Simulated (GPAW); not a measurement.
Crystal: MnIr.

```
CELL_PARAMETERS angstrom
2.72590 0.00000 0.00000
0.00000 2.72590 0.00000
0.00000 0.00000 3.64300
ATOMIC_POSITIONS crystal
Ir 0.00000 0.00000 0.00000
Mn 0.50000 0.50000 0.50000
```

Base run:

- Program: GPAW 26.7.0
- Functional: PBEsol
- Potentials or basis: PAW data sets generated in the run's folder for this functional
- Cutoff: 600 eV
- Basis: pw
- k mesh: 10 × 10 × 7
- Occupations: fermi-dirac, width 0.05 eV
- Spin: no spin polarisation

Its results: band gap on the k mesh none (metal or under the smearing width); pressure -26.4 GPa.

Problem. The run is repeated on the same cell with these changes: spin from no spin polarisation to collinear spin, ferromagnetic start. What comes out?

Solution. Band gap on the k mesh none (metal or under the smearing width); pressure -20.1 GPa; net moment 1.53 μB per cell; site moments Ir -0.15; Mn +1.63 μB.

Caveats: the moment fell far below its start of 5.5 μB, so a state of higher moment may lie lower in energy (some runs).

Of two timed runs behind this (PBEsol single point; inputs of 2 atoms), the shorter took 46 s of wall time and the longer 2.3 min, on one thread of Intel Xeon Platinum 8259CL (Skylake/Cascade Lake). The hosts were shared, so the times are rough.
